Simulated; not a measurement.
# LDA, PBE, PBEsol and r²SCAN on Tc

```
Tc
1.0
     0.00000    1.95000    1.95000
     1.95000    0.00000    1.95000
     1.95000    1.95000    0.00000
Tc
1
Direct
  0.00000 0.00000 0.00000
```

The geometry is COD entry 1534910, unchecked; take it as a test cell.

One fixed cell is solved with several functionals by all-electron LAPW, scalar-relativistically. A positive pressure means that the functional wants a larger cell.

Numerical set-up: a Γ-centred 18×18×18 k mesh, Fermi–Dirac smearing of 0.03 eV, basis error target 0.25 meV/atom, no spin polarisation.

```tsv
setting	P (GPa)	lowest level at Γ above −25 eV, from the valence-band top or, without a gap, the Fermi level (eV)
PBE	-6.22	-7.33
LDA	-20.17	-7.36
PBEsol	-15.16	-7.38
r²SCAN	-11.06	-7.75
```

Time and hardware: 4 timed runs behind this needed 24 to 32 s of wall time each, on one thread of Arm Neoverse V1 (where recorded). Some hosts were shared, so the times are rough. The program was a development build.
